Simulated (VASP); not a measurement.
# Ta2H (C222) in VASP: single point with PBE

Aim: the single point of Ta2H with PBE.

Everything below comes from runs of VASP 6.6.1. Logs are shortened: lines on timing, memory, paths and dates and some standing lists are left out, and cuts for length are marked.

### 1 The cell of the first run

It takes space group C222 (No. 21, orthorhombic). The conventional cell has a = 3.425 Å, b = 4.772 Å, c = 4.796 Å, α = 90.00°, β = 90.00°, γ = 90.00°. Ta (site symmetry 2) has 2 H at 1.94 Å as nearest neighbours. H (site symmetry 222) has 4 Ta at 1.94 Å as nearest neighbours.

The cell comes from a database or a generator and needn't be the stable form of this composition.

### 2 Single point, PBE

Input file INCAR:

```
ALGO = Fast
EDIFF = 1E-6
ENCUT = 520
GGA = PE
ISIF = 2
ISMEAR = 0
LASPH = T
LCHARG = F
LREAL = F
LWAVE = F
NBANDS = 18
NELM = 100
PREC = Accurate
SIGMA = 0.15
```

Input file KPOINTS:

```
k-points
0
Gamma
  12 12 8
```

Input file POSCAR:

```
Ta2H
1.0
    1.7127173734     -2.3861647550      0.0001710565
    1.7125891836      2.3860794533     -0.0000383078
    0.0002231950     -0.0002027459      4.7955113096
Ta H
2 1
Direct
    0.0000470841      0.5000190678      0.2644014571
    0.5000255547      0.0000242626      0.7356043108
   -0.0000726386     -0.0000433303     -0.0000057679
```

Potentials or basis: VASP PAW PBE potentials, release 64 (Ta_pv, H).

On the command line:

```sh
$ cat potpaw_PBE.64/Ta_pv/POTCAR potpaw_PBE.64/H/POTCAR > POTCAR
$ mpirun -np 1 vasp_std > vasp.out
```

OUTCAR:

```text
EDIFF = 1E-6
   ENCUT = 520
   GGA = PE
   ISIF = 2
   ISMEAR = 0
   LASPH = T
   LREAL = F
   NELM = 100
   PREC = Accurate

 ion  position               nearest neighbor table
   1  0.000  0.500  0.264-   3 1.94   3 1.94   2 2.84   2 2.84   2 3.06   2 3.06   2 3.29   2 3.29
                             2 3.48   2 3.48
   2  0.500  0.000  0.736-   3 1.94   3 1.94   1 2.84   1 2.84   1 3.06   1 3.06   1 3.29   1 3.29
                             1 3.48   1 3.48
   3  1.000  1.000  1.000-   2 1.94   1 1.94   1 1.94   2 1.94

  LATTYP: Found a base centered monoclinic cell.
 ALAT       =    17.2317407639
 B/A-ratio  =     0.1987789050
 C/A-ratio  =     0.3925983735
 COS(beta)  =    -0.9805411267

  Lattice vectors:

 A1 = (  -1.7126841888,  -7.1581209157,  -4.7952636375)
 A2 = (   1.7126223682,  -7.1582062174,  -4.7951308888)
 A3 = (   0.0000950052,   4.7720414624,   4.7953019453)

Analysis of symmetry for initial positions (statically):
=====================================================================
 Subroutine PRICEL returns:
 Original cell was already a primitive cell.

 Routine SETGRP: Setting up the symmetry group for a
 base centered monoclinic supercell.

 Subroutine GETGRP returns: Found  1 space group operations
 (whereof  1 operations were pure point group operations)
 out of a pool of  4 trial point group operations.

The static configuration has the point symmetry C_1 .

Analysis of symmetry for dynamics (positions and initial velocities):
=====================================================================
 Subroutine PRICEL returns:
 Original cell was already a primitive cell.

 Routine SETGRP: Setting up the symmetry group for a
 base centered monoclinic supercell.

 Subroutine GETGRP returns: Found  1 space group operations
 (whereof  1 operations were pure point group operations)
 out of a pool of  4 trial point group operations.

The dynamic configuration has the point symmetry C_1 .

 Subroutine INISYM returns: Found  1 space group operations
 (whereof  1 operations are pure point group operations),
 and found     1 'primitive' translations

----------------------------------------------------------------------------------------

                                     Primitive cell

  volume of cell :      39.1947

  direct lattice vectors                    reciprocal lattice vectors
     1.712717373 -2.386164755  0.000171057     0.291939455 -0.209537177 -0.000022446
     1.712589184  2.386079453 -0.000038308     0.291949891  0.209552860 -0.000004729
     0.000223195 -0.000202746  4.795511310    -0.000008081  0.000009148  0.208528338

  length of vectors
     2.937206678  2.937062626  4.795511319     0.359352855  0.359370478  0.208528338

  position of ions in fractional coordinates (direct lattice)
     0.000047084  0.500019068  0.264401457
     0.500025555  0.000024263  0.735604311
     0.999927361  0.999956670  0.999994232

  ion indices of the primitive-cell ions
   primitive index   ion index
                 1           1
                 2           2
                 3           3

----------------------------------------------------------------------------------------

 KPOINTS: k-points

Automatic generation of k-mesh.
 Grid dimensions read from file:
 generate k-points for:   12   12    8

 Generating k-lattice:

  Cartesian coordinates                     Fractional coordinates (reciprocal lattice)
     0.024328288 -0.017461431 -0.000001871     0.083333333  0.000000000  0.000000000
     0.024329158  0.017462738 -0.000000394    -0.000000000  0.083333333 -0.000000000
    -0.000001010  0.000001144  0.026066042     0.000000000  0.000000000  0.125000000

  Length of vectors
     0.029946071  0.029947540  0.026066042

  Shift w.r.t. Gamma in fractional coordinates (k-lattice)
     0.000000000  0.000000000  0.000000000

 Subroutine IBZKPT returns following result:
 ===========================================

 Found    580 irreducible k-points:

 Following reciprocal coordinates:
            Coordinates               Weight
  0.000000  0.000000  0.000000      1.000000
  0.083333 -0.000000 -0.000000      2.000000
 -0.000000  0.083333  0.000000      2.000000
  0.166667 -0.000000  0.000000      2.000000
  0.000000  0.166667  0.000000      2.000000
  0.250000 -0.000000  0.000000      2.000000
[... 16 lines left out ...]
  0.500000  0.083333 -0.000000      2.000000
  0.083333  0.500000  0.000000      2.000000
 [... further k-points ...]
   k-points           NKPTS =    580   k-points in BZ     NKDIM =    580   number of bands    NBANDS=     18
   number of dos      NEDOS =    301   number of ions     NIONS =      3
   total plane-waves  NPLWV =  20736
   dimension x,y,z NGX =    24 NGY =   24 NGZ =   36
   dimension x,y,z NGXF=    48 NGYF=   48 NGZF=   72
   ions per type =               2   1
   NGX,Y,Z   is equivalent  to a cutoff of  13.58, 13.58, 12.48 a.u.
   NGXF,Y,Z  is equivalent  to a cutoff of  27.17, 27.17, 24.96 a.u.
 SYSTEM =  unknown system
   PREC   = accura    normal or accurate (medium, high low for compatibility)
   ISTART =      0    job   : 0-new  1-cont  2-samecut
   ICHARG =      2    charge: 1-file 2-atom 10-const
   ISPIN  =      1    spin polarized calculation?
   LNONCOLLINEAR =      F non collinear calculations
   LSORBIT =      F    spin-orbit coupling
   LASPH  =      T    aspherical Exc in radial PAW
   ENCUT  =  520.0 eV  38.22 Ry    6.18 a.u.   5.46  5.46  8.92*2*pi/ulx,y,z
   NELM   =    100;   NELMIN=  2; NELMDL= -5     # of ELM steps
   EDIFF  = 0.1E-05   stopping-criterion for ELM
   LREAL  =      F    real-space projection
   EDIFFG = 0.1E-04   stopping-criterion for IOM
   NSW    =      0    number of steps for IOM
   IBRION =     -1    ionic relax: 0-MD 1-quasi-New 2-CG
   NFREE  =      0    steps in history (QN), initial steepest desc. (CG)
   ISIF   =      2    stress and relaxation
   ISYM   =      2    0-nonsym 1-usesym 2-fastsym
   POTIM  = 0.5000    time-step for ionic-motion
   TEBEG  =    0.0;   TEEND  =   0.0 temperature during run
   PSTRESS=    0.0 pullay stress
   NELECT =      23.0000    total number of electrons
   NUPDOWN=      -1.0000    fix difference up-down
   EMIN   =  10.00;   EMAX   =-10.00  energy-range for DOS
   EFERMI =   0.00;   METHOD = LEGACY
   ISMEAR =     0;   SIGMA  =   0.15  broadening in eV -4-tet -1-fermi 0-gaus
   EFERMI_NEDOS =   21; number of points for ismear=-14 and -15
   IALGO  =     68    algorithm
   IMIX   =      4    mixing-type and parameters
     AMIX     =   0.40;   BMIX     =  1.00
     AMIX_MAG =   1.60;   BMIX_MAG =  1.00
  volume/ion in A,a.u.               =      13.06        88.17
  Fermi-wavevector in a.u.,A,eV,Ry     =   1.370593  2.590045 25.558878  1.878525
  Thomas-Fermi vector in A             =   2.496365
   LORBIT       =      0    0 simple, 1 ext, 2 COOP (PROOUT), +10 PAW based schemes
   GGA     = PE    functional components
   LHFCALC =     F    Hartree Fock is set to
   AEXX    =    0.0000 exact exchange contribution
   IVDW    =     0    specifies the selected vdW correction
   LEPSILON=     F    determine dielectric tensor
   LRPA    =     F    only Hartree local field effects (RPA)
 non-spin polarized calculation
 RMM-DIIS sequential band-by-band and
 Gauss-broadening in eV      SIGMA  =   0.15
  energy-cutoff  :      520.00
  volume of cell :       39.19
 maximum number of plane-waves:      1077
 NGX is ok and might be reduce to    24
   NGX = 11   NGY = 11   NGZ = 17

 number of electron      22.9999998 magnetization

 Free energy of the ion-electron system (eV)
  ---------------------------------------------------
  ext. energy  EPLUGINS =         0.00000000
  ---------------------------------------------------
  free energy    TOTEN  =       -27.48085997 eV

  energy without entropy =      -27.46550721  energy(sigma->0) =      -27.47318359

 E-fermi :   5.3616     XC(G=0): -12.4400

 val. band max:        5.3612822099   @ k =   0.2500  -0.3333   0.5000
 cond. band min:       5.3746101762   @ k =   0.1667   0.2500   0.1250
 fundamental gap:      0.0133279663
 Fermi energy:         5.3615853340

 k-point     1 :       0.0000    0.0000    0.0000
  band No.  band energies     occupation
      1     -29.1196      2.00000
      2     -28.4569      2.00000
      3     -28.1755      2.00000
      4     -28.1708      2.00000
      5     -28.1492      2.00000
      6     -28.1157      2.00000
[... 10 lines left out ...]
     17       9.5042      0.00000
     18      12.1753      0.00000

 k-point     2 :       0.0833   -0.0000   -0.0000
  band No.  band energies     occupation
      1     -29.0995      2.00000
      2     -28.4777      2.00000
      3     -28.2061      2.00000
      4     -28.1854      2.00000
      5     -28.1749      2.00000
      6     -28.1315      2.00000
[... 10 lines left out ...]
     17       9.6809      0.00000
     18      12.2488      0.00000

 k-point     3 :      -0.0000    0.0833    0.0000
  band No.  band energies     occupation
      1     -29.0995      2.00000
      2     -28.4776      2.00000
      3     -28.2060      2.00000
      4     -28.1854      2.00000
      5     -28.1749      2.00000
      6     -28.1315      2.00000
[... 10 lines left out ...]
     17       9.6809      0.00000
     18      12.2488      0.00000

 k-point     4 :       0.1667   -0.0000    0.0000
  band No.  band energies     occupation
      1     -29.0415      2.00000
      2     -28.5512      2.00000
      3     -28.3274      2.00000
      4     -28.2392      2.00000
      5     -28.2038      2.00000
      6     -28.1465      2.00000
[... 375 lines left out ...]
      4     -28.5231      2.00000
      5     -28.2981      2.00000
      6     -28.2390      2.00000
[... 10 lines left out ...]
     17      10.8736      0.00000
     18      13.1193      0.00000

 k-point    23 :       0.5000    0.0833   -0.0000
  band No.  band energies     occupation
      1     -28.9562      2.00000
      2     -28.8826      2.00000
      3     -28.6354      2.00000
      4     -28.4752      2.00000
      5     -28.2877      2.00000
      6     -28.2347      2.00000
[... 10 lines left out ...]
     17      12.4693      0.00000
     18      12.7275      0.00000

 k-point    24 :       0.0833    0.5000    0.0000
  band No.  band energies     occupation
      1     -28.9562      2.00000
      2     -28.8827      2.00000
      3     -28.6354      2.00000
      4     -28.4752      2.00000
      5     -28.2879      2.00000
      6     -28.2347      2.00000
[... 10 lines left out ...]
     17      12.4699      0.00000
     18      12.7288      0.00000

 [... further k-points ...]

------------------------ aborting loop because EDIFF is reached ----------------------------------------

  FORCE on cell =-STRESS in cart. coord.  units (eV):
  Direction    XX          YY          ZZ          XY          YZ          ZX
  --------------------------------------------------------------------------------------
  -------------------------------------------------------------------------------------
  Total        0.0331129      0.0376642      0.0342494      0.0011282      0.0003100     -0.0014719
  in kB        1.3535703      1.5396168      1.4000256      0.0461189      0.0126724     -0.0601689
  external PRESSURE =       1.4310709 kB  Pullay stress =       0.0000000 kB

 VOLUME and BASIS-vectors are now :
 -----------------------------------------------------------------------------
  energy-cutoff  :      520.00
  volume of cell :       39.19
      direct lattice vectors                 reciprocal lattice vectors
     1.712717373 -2.386164755  0.000171057     0.291939455 -0.209537177 -0.000022446
     1.712589184  2.386079453 -0.000038308     0.291949891  0.209552860 -0.000004729
     0.000223195 -0.000202746  4.795511310    -0.000008081  0.000009148  0.208528338

 POSITION                                       TOTAL-FORCE (eV/Angst)
 -----------------------------------------------------------------------------------
      0.85647      1.19292      1.26792        -0.000156      0.000034      0.015976
      0.85661     -1.19323      3.52768        -0.000225      0.000124     -0.015954
      3.42533     -0.00022      4.79562         0.000381     -0.000158     -0.000022
 -----------------------------------------------------------------------------------
    total drift:                               -0.000003     -0.000000     -0.000001

  FREE ENERGIE OF THE ION-ELECTRON SYSTEM (eV)
  ---------------------------------------------------
  free  energy   TOTEN  =       -27.4808599718 eV

  energy  without entropy=      -27.4655072113  energy(sigma->0) =      -27.47318359
```

Wall time 2.1 min (1 thread of Intel Xeon 6975P-C (Granite Rapids), shared host); peak memory 0.46 GiB.

What came out:

```
Free energy            : -27.4809 eV
Pressure               : 0.1 GPa
Largest force          : 0.016 eV/Å
Band gap on the k mesh : none (metal or under the smearing width)
```

Forces on the atoms (eV/Å):
```
Ta   0.000  0.000  0.016
Ta   0.000  0.000 -0.016
H    0.000  0.000  0.000
```

The run has no spin-orbit coupling, so splittings on Ta are missing.
